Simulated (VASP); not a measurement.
The system is TaP.

```xyz
4
Lattice="-1.6625 1.6625 5.7007 1.6625 -1.6625 5.7007 1.6625 1.6625 -5.7007" Properties=species:S:1:pos:R:3 pbc="T T T"
Ta    0.0000    1.6625    2.8456
Ta    0.0000    0.0000   11.3967
P     1.6625    0.0000    1.8974
P     0.0000    0.0000    4.7477
```

The cell is a database's computed one.

```yaml
Program: VASP 6.6.1
Task: relaxation of cell and atoms
Functional: RPBE
Potentials_or_basis: VASP PAW PBE potentials, release 64 (Ta_pv, P)
Cutoff: 600 eV
k_mesh: 16 × 16 × 16
Occupations: methfessel-paxton, width 0.1 eV
Spin: no spin polarisation
```

At the start: pressure 4.6 GPa; volume 15.76 Å³/atom.

Q: Where does the relaxation end?

A: Over 3 steps the energy falls by 4.9 meV/atom and the volume is 16.11 Å³/atom (+2.2 %); space group I4_1md (No. 109, to 0.05 Å).

Step by step:
```
step  energy change (eV)  largest force (eV/Å)  pressure (GPa)  volume (Å³)
   1              0.0000                0.0088            4.58        63.02
   2              0.0527                0.0004           -7.81        67.23
   3             -0.0196                0.0070           -0.05        64.43
```

Final structure:
```
CELL_PARAMETERS angstrom
-1.67563 1.67563 5.73645
1.67563 -1.67563 5.73645
1.67563 1.67563 -5.73645
ATOMIC_POSITIONS crystal
Ta 0.74957 0.24957 0.50000
Ta 0.99957 0.99957 0.00000
P 0.16643 0.66643 0.50000
P 0.41643 0.41643 0.00000
```

Caveat: the PAW data sets were made with another functional, which shifts forces and pressure a little.

Timing: the RPBE cell relaxation behind this (4 atoms in its input) took 43 min on 2 MPI ranks of Intel Xeon Platinum 8375C (Ice Lake). The command was `mpirun -np 2 vasp_std > vasp.out`. The host was shared, so the time is rough.
